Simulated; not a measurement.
**HfAu$_{2}$: do energies and stresses tell the same story?**

The calculation used an electronic-structure code, DFT PBE, scalar-relativistic, plane waves, PAW.

Plane waves to 420 eV, a k mesh through Γ of 16×16×16 on the computed 3-atom cell and Gaussian smearing (0.10 eV); no spin polarisation.

Relaxed cell: I4/mmm, a = 3.579 Å, b = 3.579 Å, c = 8.787 Å, α = 90.00°, β = 90.00°, γ = 90.00°, 3 atoms in the primitive cell. Whether it is the stable form of this composition wasn't checked.

Energies at zero smearing and pressures from the stress tensor, at volumes with shape and atoms relaxed:
```json
{"V (Å³/atom)": "16.510", "E − E(first) (meV/atom)": "0.00", "P (GPa)": "26.78"}
{"V (Å³/atom)": "17.073", "E − E(first) (meV/atom)": "-78.37", "P (GPa)": "18.15"}
{"V (Å³/atom)": "17.636", "E − E(first) (meV/atom)": "-129.00", "P (GPa)": "10.96"}
{"V (Å³/atom)": "18.199", "E − E(first) (meV/atom)": "-156.51", "P (GPa)": "4.95"}
{"V (Å³/atom)": "18.762", "E − E(first) (meV/atom)": "-164.78", "P (GPa)": "-0.04"}
{"V (Å³/atom)": "19.324", "E − E(first) (meV/atom)": "-157.09", "P (GPa)": "-4.18"}
{"V (Å³/atom)": "19.887", "E − E(first) (meV/atom)": "-136.16", "P (GPa)": "-7.62"}
{"V (Å³/atom)": "20.638", "E − E(first) (meV/atom)": "-91.47", "P (GPa)": "-11.30"}
```

Task: Check P = −dE/dV between neighbouring volumes, and get the bulk modulus from the pressures alone.

Result: With 1 eV/Å³ = 160.2 GPa:
```
middle V (Å³/atom)  −ΔE/ΔV (GPa) mean P (GPa)
            16.792        22.309        22.467
            17.354        14.411        14.557
            17.917         7.833         7.954
            18.480         2.352         2.456
            19.043        -2.189        -2.108
            19.606        -5.956        -5.900
            20.262        -9.542        -9.461
```

The two differ by 0.16 GPa at most. The mean of two end pressures misses the average over a step by about ΔV² P″/12, up to 0.13 GPa here; with that taken off 0.04 GPa remains. The stress is the derivative of the free energy, not of the energy at zero smearing, and with free energies 0.01 GPa remains. Around V = 18.762 Å³/atom, the two neighbours give B = −V ΔP/ΔV = 18.762 × 9.13 / 1.126 = 152.1 GPa, against B0 = 151.3 GPa from the Birch–Murnaghan fit of the energies.

Spin–orbit coupling is left out, which can shift energies with elements as heavy as these.

Wall-clock times with 3 atoms in the input, where recorded: PBE cell relaxation, 1.7 min on one thread of Intel Xeon 6975P-C (Granite Rapids); PBE single point, 2.4 min on one thread (processor not recorded); PBE fixed-volume relaxation (7 runs), 2.4 to 3.7 min each on one thread (processor not recorded). This isn't a like-for-like benchmark. Some hosts were shared, so the times are rough. The program was a development build.
